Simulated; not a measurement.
The system is InRh.

```
In Rh
1.0
     3.19600    0.00000    0.00000
     0.00000    3.19600    0.00000
     0.00000    0.00000    3.19600
In Rh
1 1
Cartesian
  1.5980 1.5980 1.5980
  0.0000 0.0000 0.0000
```

- Program: an electronic-structure code
- Task: relaxation of cell and atoms
- Functional: LDA
- Potentials or basis: built-in PAW
- Cutoff: 420 eV (not typed: the program's choice for these potentials)
- k mesh: 8 × 8 × 8
- Occupations: fermi-dirac, width 0.05 eV
- Spin: no spin polarisation

At the start: volume 16.32 Å³/atom.

**Question.** Where does the relaxation end?

**Answer.** It ends after 6 steps and the volume is 15.78 Å³/atom (-3.3 %); space group Pm-3m (No. 221, to 0.05 Å).

Step by step:
```csv
step,energy change (eV),largest force (eV/Å),volume (Å³)
1,0.0000,0.0000,32.65
2,-0.0207,0.0000,31.67
3,-0.0209,0.0000,31.56
4,-0.0205,0.0000,31.56
5,-0.0205,0.0000,31.57
6,-0.0205,0.0000,31.57
```

Final structure:
```
CELL_PARAMETERS angstrom
3.16036 0.00000 0.00000
0.00000 3.16036 0.00000
0.00000 0.00000 3.16036
ATOMIC_POSITIONS crystal
In 0.50000 0.50000 0.50000
Rh 0.00000 0.00000 0.00000
```

Caveat: the plane-wave basis is chosen anew once the cell has moved, so the energies of steps on either side of that aren't comparable; the PAW data sets come from PBE, with cores solved anew for the run's functional, which leaves a small shift of forces and pressure.

Time and hardware: the LDA cell relaxation behind this (2 atoms in its input) needed 6.5 s (wall time) on 2 threads of Intel Xeon Platinum 8259CL (Skylake/Cascade Lake), with a peak memory of 0.39 GiB. Launch command: `dft run input.yaml --threads 2 --pin off --max-ram 5632MiB --backend cpu --events-out ev --progress --plain --runs-dir out`. The host was shared with other jobs. The program was a development build.
